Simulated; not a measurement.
TaNi3, 4 atoms in the cell. The typed cell holds 4 atoms: a = 4.525 Å, b = 4.525 Å, c = 4.525 Å, α = 132.74°, β = 132.74°, γ = 69.06°.  The cell isn't the ideal one: atoms moved at random, drawn with an rms of 0.05 Å.

* Program: an electronic-structure code
* Task: single point
* Functional: PBEsol
* Potentials or basis: built-in PAW
* Cutoff: 420 eV (not typed: the program's choice for these potentials)
* k mesh: 10 × 10 × 10
* Occupations: fermi-dirac, width 0.05 eV
* Spin: collinear spin, ferromagnetic start
* Starting moments: [0.0, 1.0, 1.0, 1.0] μB

Potentials or basis: built-in PAW.

Command:

```sh
$ dft run input.yaml --threads 2 --pin off --max-ram 5632MiB --backend cpu --events-out ev --progress --plain --runs-dir out
```

Hardware: 2 threads of Arm Neoverse V2, on a shared host.

Problem. How long does it take, and how much memory?

Solution. It took 3.5 min on 2 threads of Arm Neoverse V2, with other jobs on the host, peak memory 1.8 GiB. Counts: scf iterations 13, plane waves 977, k points 504, bands 42.
